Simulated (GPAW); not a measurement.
The system is MoSe2.

```
CELL_PARAMETERS angstrom
3.28800 0.00000 0.00000
-1.64400 2.84749 0.00000
0.00000 0.00000 12.90000
ATOMIC_POSITIONS crystal
Mo 0.66667 0.33333 0.75000
Mo 0.33333 0.66667 0.25000
Se 0.66667 0.33333 0.37500
Se 0.33333 0.66667 0.87500
Se 0.66667 0.33333 0.12500
Se 0.33333 0.66667 0.62500
```

| Item | Value |
| --- | --- |
| Program | GPAW 26.7.0 |
| Task | relaxation of cell and atoms |
| Functional | PBEsol |
| Dispersion | D3 |
| Potentials or basis | PAW data sets generated in the run's folder for this functional |
| Cutoff | 600 eV |
| Basis | pw |
| k mesh | 6 × 6 × 2 |
| Occupations | fermi-dirac, width 0.05 eV |
| Spin | no spin polarisation |

At the start: pressure 1.1 GPa; volume 20.13 Å³/atom.

Q: How do energy, volume and symmetry change on relaxing?

A: Over 15 steps the energy falls by 18.1 meV/atom and the volume is 19.12 Å³/atom (-5.0 %); space group P6_3/mmc (No. 194, to 0.05 Å).

Step by step:
| step | energy change (eV) | largest force (eV/Å) | pressure (GPa) | volume (Å³) |
| --- | --- | --- | --- | --- |
| 1 | 0.0000 | 0.7681 | 1.08 | 120.78 |
| 2 | -0.0327 | 0.5255 | -0.04 | 120.89 |
| 3 | -0.0657 | 0.0375 | -2.18 | 120.89 |
| 4 | -0.0699 | 0.0147 | -2.28 | 120.64 |
| 5 | -0.0867 | 0.1384 | -1.89 | 118.89 |
| 6 | -0.0936 | 0.0977 | -1.00 | 117.64 |
| 7 | -0.0960 | 0.0042 | -0.22 | 117.01 |
| 8 | -0.0966 | 0.0349 | -0.02 | 116.94 |
| 9 | -0.0973 | 0.0724 | 0.14 | 116.86 |
| 10 | -0.0991 | 0.1220 | 0.36 | 116.61 |
| 11 | -0.1023 | 0.1635 | 0.57 | 116.00 |
| 12 | -0.1059 | 0.1454 | 0.57 | 115.13 |
| 13 | -0.1079 | 0.0681 | 0.29 | 114.66 |
| 14 | -0.1085 | 0.0080 | 0.03 | 114.67 |
| 15 | -0.1085 | 0.0001 | 0.00 | 114.69 |

Final structure:
```yaml
crystal:
  lattice:
    - [3.24733, 0.00000, 0.00000]
    - [-1.62367, 2.81227, 0.00000]
    - [0.00000, 0.00000, 12.55895]
  atoms:
    - { symbol: Mo, position: [0.66667, 0.33333, 0.75000] }
    - { symbol: Mo, position: [0.33333, 0.66667, 0.25000] }
    - { symbol: Se, position: [0.66667, 0.33333, 0.38260] }
    - { symbol: Se, position: [0.33333, 0.66667, 0.88260] }
    - { symbol: Se, position: [0.66667, 0.33333, 0.11740] }
    - { symbol: Se, position: [0.33333, 0.66667, 0.61740] }
```

Caveat: the k mesh is coarse; the real-space grid changes only in steps as the cell moves.

The PBEsol+D3 cell relaxation behind this (6 atoms in its input) took 8.8 min (wall time) on one thread of Intel Xeon Platinum 8488C (Sapphire Rapids). The host was shared with other jobs.
